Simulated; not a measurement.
## RbScS2 under changes of volume

One of the cells (23.983 Å³/atom); the others are scaled copies at fixed shape and fractional positions:

```xyz
4
Lattice="1.9149 1.1056 7.5520 -1.9149 1.1056 7.5520 0.0000 -2.2112 7.5520" Properties=species:S:1:pos:R:3 pbc="T T T"
Rb    0.0000    0.0000    0.0000
Sc    0.0000    0.0000   11.3280
S     0.0000    0.0000   17.4879
S     0.0000    0.0000    5.1681
```

- Program: an electronic-structure code
- Functional: PBE
- Potentials or basis: built-in PAW
- Cutoff: 420 eV (not typed: the program's choice for these potentials)
- k mesh: 8 × 8 × 8
- Occupations: fermi-dirac, width 0.05 eV
- Spin: no spin polarisation

| volume (Å³/atom) | energy over the lowest point (meV/atom) | pressure (GPa) | gap on the mesh (eV) | largest force (eV/Å) |
| --- | --- | --- | --- | --- |
| 22.544 | 33.37 | 5.7 | 1.65 | 0.354 |
| 23.024 | ? | ? | ? | ? |
| 23.504 | 8.51 | 2.7 | 1.71 | 0.126 |
| 23.983 | 2.41 | 1.4 | 1.73 | 0.023 |
| 24.463 | 0.00 | 0.2 | 1.75 | 0.073 |
| 24.943 | 0.92 | -0.8 | 1.77 | 0.163 |
| 25.422 | 4.84 | -1.8 | 1.78 | 0.247 |

Problem. What does the run at 23.024 Å³/atom give?

Solution. Energy over the lowest point 18.68 meV/atom; pressure 4.1 GPa; gap on the mesh 1.68 eV; largest force 0.236 eV/Å.

Worked out: A Birch-Murnaghan fit of order 3 (a polynomial in V^(-2/3)) to the other rows has its minimum at 24.56 Å³/atom with B0 = V·E''(V) = 56 GPa and B' = 4.1 at fixed shape and positions, which overstates the stiffness. It gives 18.68 meV/atom at 23.024 Å³/atom, against the run's 18.68, and -dE/dV = 4.1 GPa, against 4.1. A parabola through the other rows of the gap, of slope 1.39 eV per unit of ln V there, gives 1.68 eV, against the run's 1.68.

Energies are extrapolated to zero smearing.

A mesh can miss the band edges. Spin-orbit coupling on Rb is left out.

Cost: 7 timed runs behind this (PBE single point; inputs of 4 atoms) needed 3.5 to 5.1 s of wall time each (median 4.3 s), on 2 threads of Intel Xeon at 2.7 GHz. Launch command: `dft run input.yaml --threads 2 --pin off --max-ram 5120MiB --backend cpu --events-out ev --progress --plain --runs-dir out`. The hosts were shared, so the times are rough. The program was a development build.
